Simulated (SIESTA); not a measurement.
# SnS under changes of volume

One of the cells (24.192 Å³/atom); the others are scaled copies at fixed shape and fractional positions:

```
Sn S
1.0
    11.20000    0.00000    0.00000
     0.00000    3.98700    0.00000
     0.00000    0.00000    4.33400
Sn S
4 4
Direct
  0.88060 0.75000 0.88020
  0.61940 0.25000 0.38020
  0.38060 0.75000 0.61980
  0.11940 0.25000 0.11980
  0.14920 0.75000 0.52070
  0.35080 0.25000 0.02070
  0.64920 0.75000 0.97930
  0.85080 0.25000 0.47930
```

| Quantity | Value |
| --- | --- |
| Program | SIESTA 5.4.2 |
| Functional | LDA |
| Potentials or basis | PseudoDojo 0.4 standard (LDA files) |
| Basis | DZP (energy shift 0.003 Ry; two zetas on semicore shells) |
| Grid cutoff | 500 Ry |
| Energy shift | 0.003 Ry |
| k mesh | 2 × 5 × 4 |
| Occupations | fermi-dirac, width 0.05 eV |
| Spin | no spin polarisation |

| volume (Å³/atom) | energy over the lowest point (meV/atom) | pressure (GPa) | gap on the mesh (eV) | largest force (eV/Å) |
| --- | --- | --- | --- | --- |
| 22.740 | 8.76 | 3.0 | 0.68 | 0.611 |
| 23.224 | 2.18 | 1.4 | 0.76 | 0.458 |
| 23.708 | 0.00 | 0.0 | 0.84 | 0.315 |
| 24.192 | 1.81 | -1.2 | 0.91 | 0.204 |
| 24.675 | ? | ? | ? | ? |
| 25.159 | 15.79 | -3.3 | 1.04 | 0.069 |
| 25.643 | 27.31 | -4.3 | 1.10 | 0.183 |

Question: What does the run at 24.675 Å³/atom give?

Answer: Energy over the lowest point 7.19 meV/atom; pressure -2.3 GPa; gap on the mesh 0.98 eV; largest force 0.112 eV/Å.

Worked out: A Birch-Murnaghan fit of order 3 (a polynomial in V^(-2/3)) to the other rows has its minimum at 23.72 Å³/atom with B0 = V·E''(V) = 64 GPa and B' = 4.1 at fixed shape and positions, which overstates the stiffness. It gives 7.18 meV/atom at 24.675 Å³/atom, against the run's 7.19, and -dE/dV = -2.3 GPa, against -2.3. A straight line through the other rows of the gap, of slope 3.48 eV per unit of ln V, gives 0.97 eV, against the run's 0.98.

Energies are extrapolated to zero smearing.

Caveats: spin-orbit coupling is left out, which moves the levels of the heavy elements; an odd mesh through Γ misses points on the zone boundary, where band edges often lie; the basis of atomic orbitals isn't converged, which shifts pressures, moduli and gaps.

Cost: 7 timed runs behind this (LDA single point; inputs of 8 atoms) needed 96 s to 1.7 min of wall time each (median 1.7 min), on one thread of Arm Neoverse V1. Launch command of the longest: `siesta < SnS.fdf > SnS.out 2>&1`. The hosts were shared with other jobs, which can slow a run.
